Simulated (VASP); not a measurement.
A run of VASP 6.6.1:

INCAR

```
SYSTEM = GaAs
PREC = Accurate
ENCUT = 600
EDIFF = 1E-7
ISMEAR = 0
SIGMA = 0.1
LREAL = .FALSE.
LASPH = .TRUE.
NELM = 100
ALGO = Normal
ISIF = 3
LWAVE = .FALSE.
LCHARG = .FALSE.
GGA = PS
IBRION = 2
NSW = 90
EDIFFG = -0.005
```

Contents of KPOINTS:

```
regular mesh
0
G
  6 6 2
  0 0 0
```

Contents of POSCAR:

```
GaAs
1.0
    3.9935904400      0.0000000000      0.0000000000
   -1.9967952200      3.4585507800      0.0000000000
    0.0000000000      0.0000000000      6.5861091900
Ga As
2 2
Direct
    0.3333333300      0.6666666700      0.9999841000
    0.6666666700      0.3333333300      0.4999841000
    0.3333333300      0.6666666700      0.3740159000
    0.6666666700      0.3333333300      0.8740159000
```

Potentials or basis: VASP PAW PBE potentials, release 64 (Ga_d, As).

Launch:

```sh
$ cat potpaw_PBE.64/Ga_d/POTCAR potpaw_PBE.64/As/POTCAR > POTCAR
$ mpirun -np 1 vasp_std > vasp.out
```

Hardware: 1 thread of Intel(R) Xeon(R) 6975P-C (Granite Rapids), with other jobs on the host.

Estimate the wall time of this run.

It took 58 s on 1 thread of Intel(R) Xeon(R) 6975P-C (Granite Rapids) (shared host), peak memory 0.24 GiB. Counts: scf iterations 47, k points 14, ion steps 7.
